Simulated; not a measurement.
# GaSb: the change of energy above lowest point with volume scale

All results are calculated. Free energy against uniform scaling of the volume at fixed shape and fractions; periodic cell, basis, potentials, k mesh and filling as listed.

The cell before it is scaled or strained (space group Immm, No. 71):
```
GaSb
1.0
     -1.5559     2.6750     2.8933
      1.5559    -2.6750     2.8933
      1.5559     2.6750    -2.8933
Ga Sb
1 1
Direct
  0.00000 0.00000 0.00000
  0.50000 0.50000 0.00000
```

Settings of every row: functional PBEsol; dispersion none; potentials all-electron LAPW; k mesh 8x8x8; k shift 0x0x0; occupations cold; smearing width 0.1 eV; spin none.

Limits: coarse k mesh, up to 40 meV an atom off; the cell comes from a prototype or a list of computed structures and needn't be the stable phase.

| row | volume scale | V (Å³/atom) | energy above lowest point (meV/atom) |
| --- | --- | --- | --- |
| 1 | 0.94 | 22.639 | 0 |
| 2 | 0.97 | 23.361 | 3.5 |
| 3 | 1 | 24.084 | 14.5 |
| 4 | 1.03 | 24.807 | ? |
| 5 | 1.06 | 25.529 | 54.7 |

Question: what energy above lowest point should row 4 give?

Worked fit of energy above lowest point. Take u = (V_r/V)^(2/3) − 1 with V_r = 23.723 Å³ an atom, which is twice the finite (Eulerian) strain; such expansions in the strain, on which the Birch-Murnaghan equation of state is built, carry the rest volume and the bulk modulus. The shown rows have u = 0.03167, 0.0103, -0.01002, -0.04774. Least squares give energy above lowest point = 8.14 − 543.5 × u + 9043 × u² meV/atom; a straight line predicts inner rows, each left out in turn, worse (root mean square 9 against 0.0076 meV/atom). All shown rows lie on it to the printed digit. Its lowest point lies at u = 0.0301, or V = 22.69 Å³ an atom, and the curvature there gives the bulk modulus at fixed shape and fractions, B = (4/9)(1 + u)² E″(u)/V = 60.2 GPa. Letting shape and atoms relax would as a rule lower it, by much in layered, chain or molecular crystals. The withheld row has u = -0.02935, so the fit gives 8.14 − 543.5 × (-0.02935) + 9043 × (-0.02935)² = 31.9 meV/atom.

The calculation gave 32 meV/atom. The fit lies 0.1 meV/atom (0.18 % of the column's range) below it, one unit of the last digit.

Run times: 5 timed runs behind this (inputs of 2 atoms) took 17 to 25 s of wall time each (median 18 s), on one thread of Intel Xeon at 2.3 GHz. The hosts were shared, so the times are rough. The program was a development build.
